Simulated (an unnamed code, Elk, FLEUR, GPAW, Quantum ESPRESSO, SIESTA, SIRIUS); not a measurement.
**MgS: programs and potentials compared**

```xyz
2
Lattice="0.0000 2.8331 2.8331 2.8331 0.0000 2.8331 2.8331 2.8331 0.0000" Properties=species:S:1:pos:R:3 pbc="T T T"
S     1.4166    1.4166    1.4166
Mg    0.0000    0.0000    0.0000
```

The cell comes from a database or a generator and needn't be the stable form of this composition.

Alike in all runs: task equation of state; functional LDA; k mesh 8 × 8 × 8; occupations fermi-dirac, width 0.05 eV; no spin polarisation; no spin-orbit coupling. LDA stands for any of its common fits.

```tsv
program and potentials	plane-wave cutoff (eV)	notes	equilibrium volume (Å³/atom)	bulk modulus (GPa)
Elk, all-electron APW+lo, large basis	-	-	21.89	61.5
Quantum ESPRESSO, GBRV 1.5 LDA	612	-	21.88	61.7
SIRIUS, all-electron FP-LAPW, apw+lo standard	-	-	21.89	61.7
unnamed code, all-electron LAPW, scalar-relativistic	-	-	21.89	61.5
FLEUR, all-electron, FLAPW	-	-	21.88	61.6
SIESTA, files PseudoDojo sr-lda-0.4.1-standard, DZP (energy shift 0.003 Ry; two zetas on semicore shells)	-	atomic basis	22.60	58.4
GPAW, the program's PAW data sets (release 1.2.1) made for this functional	800	-	21.89	61.6
```

The equilibrium volume spans 21.88 (FLEUR, all-electron, FLAPW) to 22.60 Å³/atom (SIESTA, files PseudoDojo sr-lda-0.4.1-standard, DZP (energy shift 0.003 Ry; two zetas on semicore shells)), with all-electron results at 21.88 to 21.89. The bulk modulus spans 58.4 (SIESTA, files PseudoDojo sr-lda-0.4.1-standard, DZP (energy shift 0.003 Ry; two zetas on semicore shells)) to 61.7 GPa (SIRIUS, all-electron FP-LAPW, apw+lo standard), with all-electron results at 61.5 to 61.7. The bulk modulus of SIESTA, files PseudoDojo sr-lda-0.4.1-standard, DZP (energy shift 0.003 Ry; two zetas on semicore shells) lies far from the others; the cause wasn't traced. Rows in atomic bases carry the error of their basis and grid, which can be large.

Differences between rows come from potentials, basis sets and numerical settings, since the functional is the same but for its coding. Runs on potential files found faulty are left out.

Wall times with 2 atoms in the input: LDA equation of state in the unnamed code, 1.9 min on one thread. The times give a sense of scale. The hosts were shared with other jobs. The unnamed code was a development build. Quantum ESPRESSO was version 7.5.
